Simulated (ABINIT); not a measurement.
Something may be wrong with this ABINIT 10.8.3 (patched build) calculation of TmZn.

Contents of run.abi:

```
# Datasets
ndtset 2

# Pseudopotentials
pp_dirpath "./"
pseudos "Tm.LDA_PW-JTH.xml, Zn.LDA_PW-JTH.xml"

# Structure
acell 3.514 3.514 3.514 Angstrom
rprim
     1.0000000000     0.0000000000     0.0000000000
     0.0000000000     1.0000000000     0.0000000000
     0.0000000000     0.0000000000     1.0000000000
ntypat 2
znucl 69 30
natom 2
typat 1 2
xred
            0.0            0.0            0.0
            1/2            1/2            1/2

# Plane-wave basis
ecut 16.0
pawecutdg 32.0

# k points
ngkpt 10 10 10
nshiftk 1
shiftk 0.0 0.0 0.0

# Exchange and correlation
ixc 7

# Bands and occupations
nband 29
occopt 3
tsmear 0.1 eV

# Spin
nsppol 2
spinat
     0.0000000000     0.0000000000     2.0000000000
     0.0000000000     0.0000000000     0.0000000000

# DFT+U
usepawu 1
lpawu 3 -1
upawu 7.0 0.0 eV
jpawu 0.5 0.0 eV

# SCF cycle
nstep 75

# Output
prteig 0
prtebands 0
prtwf 0
prtden 0
prtpot 0

# Dataset 1: ground state
kptopt1 1
tolvrs1 1.0e-11
prtwf1 1
tolwfr1 1.0e-14
nbdbuf1 4
nline1 6

# Dataset 2: response at q = 0 to atomic displacements
rfphon2 1
rfatpol2 1 4
rfdir2 1 1 1
getwfk2 1
kptopt2 2
nqpt2 1
qpt2 0.0 0.0 0.0
tolvrs2 1.0e-8
```

Potentials or basis: JTH PAW LDA v2.0.

The run is started by

```bash
$ abinit run.abi > log 2>&1
```

run.abo:

```text
.Version 10.8.3 of ABINIT
 DATASET    1 : space group Pm -3 m (#221); Bravais cP (primitive cubic)
================================================================================
 Values of the parameters that define the memory need for DATASET  1.
     intxc =       0    ionmov =       0      iscf =      17    lmnmax =      32
     lnmax =       8     mgfft =      24  mpssoang =       4    mqgrid =    3001
     natom =       2  nloc_mem =       2    nspden =       2   nspinor =       1
    nsppol =       2      nsym =      48    n1xccc =       1    ntypat =       2
    occopt =       3   xclevel =       1
       mpw =         916          nfft =       13824          nkpt =          56
[... 598 lines left out ...]

 chkinp: Checking input parameters for consistency, jdtset=   2.

 chkint_prt: ERROR -
 Context: the value of the variable natom is 2.
  The value of the input variable rfatpol(2) is 4, while it must be
  smaller or equal to 2.
  Action: you should change the input variables rfatpol(2) or natom.

Checking consistency of input data against itself revealed some problem(s).
So, stopping. The details of the problem(s) are given in the error file or the standard output file (= "log" file).
In parallel, the details might not even be printed there. Then, try running in sequential to see the details.

--- !ERROR
message: |
    Checking consistency of input data against itself gave 1 inconsistency.
    The details of the problem can be FOUND ABOVE (or in output or log file).
    In parallel, the details might not even be printed there. Then, try running in sequential to see the details.
...
```

**Question.** What happened, and what is wrong with the input?

**Answer.** The input was rejected before any iteration. The input holds a flaw that was put in on purpose: atom range past the number of atoms (rfatpol2 = [1, 4]; rfphon2 = 1).

The LDA+U phonon run behind this lasted 0.23 s of wall time on one thread of Arm Neoverse V1. The host was shared with other jobs.
